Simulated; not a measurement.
**SnS: energy along a strain**

SnS, F-43m, a = 6.507 Å. This isn't the usual stable structure of the compound. The program: PBE+D3(BJ), PAW, 420 eV, Γ-centred 10×10×10 mesh on 2 atoms, Gaussian smearing 0.03 eV; no spin polarisation. Cell vectors (Å): 0.000 3.254 3.254; 3.254 0.000 3.254; 3.254 3.254 0.000. The cell is strained by x per cent times the pattern (0 1 0 0 0 0) in the order xx yy zz yz xz xy (engineering shears), with fractional coordinates held. y is the free energy over the start, V0 = 34.441 Å³/atom.

```tsv
x (%)	y (meV/atom)
-4.00	7.07
-3.00	4.24
-2.00	2.01
-1.00	0.53
0.00	0.00
1.00	0.52
2.00	2.13
3.00	?
3.50	6.58
4.00	8.58
```

Problem. Fit y = c1 x + c2 x² + c3 x³ to the other rows, get the stiffness along the pattern, and predict the missing energy.

Solution. Least squares on the rows shown. y = −0.03115 x + 0.4934 x² + 0.01379 x³. The clamped-ion stiffness p·C·p = 2 × 4.934 eV × 160.2 / 34.441 Å³ = 46 GPa, which is C22 in these axes (C11 of the cubic crystal); c1 is there for the stress left in the start, which by itself gives a slope of -0.02 meV/atom per %. With a term in x⁴ added, the coefficient of x² becomes 0.5248, 6 % more, which shows how far this figure hangs on the form. At x = 3.00 the fit asked for gives 4.72 meV/atom. The run gave 4.84 meV/atom, so the fit is 0.12 meV/atom too low, within twice the rms miss on the fitted rows (0.07 meV/atom).

Cost: 10 runs of about 1.5 core-minutes in all, on Intel Xeon Platinum 8175M (Skylake/Cascade Lake) (shared hosts).